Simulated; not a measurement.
InTe: equation of state with PBEsol

InTe:

```
CELL_PARAMETERS angstrom
0.00000 3.08000 3.08000
3.08000 0.00000 3.08000
3.08000 3.08000 0.00000
ATOMIC_POSITIONS crystal
Te 0.50000 0.50000 0.50000
In 0.00000 0.00000 0.00000
```

```yaml
Program: an electronic-structure code
Task: equation of state
Functional: PBEsol
Potentials_or_basis: all-electron LAPW, scalar-relativistic
Basis_error_allowed: 0.001 eV/atom
k_mesh: 8 × 8 × 8
Occupations: fermi-dirac, width 0.05 eV
Spin: no spin polarisation
```

```
Equilibrium volume                      : 29.31 Å³/atom
Bulk modulus                            : 48 GPa
Pressure derivative of the bulk modulus : 4.9
```

Energy against volume, from the lowest point:
```
volume (Å³/atom)  energy (meV/atom)
          27.465              19.82
          28.049               8.85
          28.634               2.43
          29.218               0.00
          29.802               1.11
          30.387               5.40
          30.971              12.50
```

All runs of the series together: 47 s on 1 thread of Arm Neoverse V2, with other jobs on the host.

The run has no spin-orbit coupling, so splittings on Te are missing. Zero-point motion and thermal expansion aren't in these numbers.
